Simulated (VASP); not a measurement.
Input of a VASP 6.6.1 run:

File POSCAR:

```
Te2Pd
1.0
    4.0279999100      0.0000000000      0.0000000000
   -2.0139999500      3.4883502500      5.1180000600
    0.0000000000      0.0000000000     10.2360001200
Pd Te
2 4
Direct
    0.0000000000      0.0000000000      0.0000000000
    0.0000000000      0.0000000000      0.5000000000
    0.3333333333      0.6666666667      0.7916666667
    0.6666666667      0.3333333333      0.2083333334
    0.3333333333      0.6666666667      0.2916666666
    0.6666666667      0.3333333333      0.7083333334
```

INCAR.step1

```
PREC     = Accurate       # precision mode
ENCUT    = 450            # plane-wave cutoff, eV
EDIFF    = 1E-5           # SCF threshold, eV
ISMEAR   = 0              # smearing method
SIGMA    = 0.05           # smearing width, eV
LREAL    = F              # projectors in reciprocal space
LASPH    = T              # aspherical terms in the spheres
NELM     = 60             # most SCF steps
ALGO     = Normal         # electronic algorithm
ISIF     = 2              # what is computed and relaxed
LWAVE    = T              # write WAVECAR
LCHARG   = F              # write CHGCAR
ISPIN    = 2              # spin polarisation
MAGMOM   = 0.5 0.5 0 0 0 0 # initial moments
LORBIT   = 11             # projections on sites
LMAXMIX  = 4              # l up to which the mixer works
GGA      = PE             # functional
```

Contents of INCAR.step2:

```
PREC     = Accurate       # precision mode
ENCUT    = 450            # plane-wave cutoff, eV
EDIFF    = 1E-7           # SCF threshold, eV
ISMEAR   = 0              # smearing method
SIGMA    = 0.05           # smearing width, eV
LREAL    = F              # projectors in reciprocal space
LASPH    = T              # aspherical terms in the spheres
NELM     = 60             # most SCF steps
ALGO     = Normal         # electronic algorithm
ISIF     = 2              # what is computed and relaxed
LWAVE    = F              # write WAVECAR
LCHARG   = F              # write CHGCAR
ISPIN    = 2              # spin polarisation
MAGMOM   = 0.5 0.5 0 0 0 0 # initial moments
LORBIT   = 11             # projections on sites
LMAXMIX  = 4              # l up to which the mixer works
GGA      = PE             # functional
LHFCALC  = T              # exact exchange
HFSCREEN = 0.2            # screening, 1/A
PRECFOCK = Fast         
ISTART   = 1
```

KPOINTS

```
regular mesh
0
Gamma
  3 3 2
```

Potentials or basis: VASP PAW PBE potentials, release 64 (Pd, Te).

Command:

```console
$ cat potpaw_PBE.64/Pd/POTCAR potpaw_PBE.64/Te/POTCAR > POTCAR
$ cp INCAR.step1 INCAR
$ mpirun -np 1 vasp_std > vasp.out
$ cp INCAR.step2 INCAR
$ mpirun -np 1 vasp_std > vasp.out
```

(1) Predict the net moment.

(2) What does it give for the band gap on the k mesh?

(3) Estimate the largest force.

(4) Estimate the pressure.

## Answers

(1) 0.00 μB per cell.

(2) none (metal or under the smearing width).

(3) 0.868 eV/Å.

(4) 3.4 GPa.

Caveat: the k mesh is coarse (spacing up to 0.60 Å⁻¹), so the values aren't converged, least of all with exact exchange; the PAW data sets were made with another functional, which shifts forces and pressure a little.

Run time: the HSE06 single point behind this (6 atoms in its input) needed 23 min (wall time) on one MPI rank of Intel Xeon 6975P-C (Granite Rapids). The host was shared, so the time is rough.
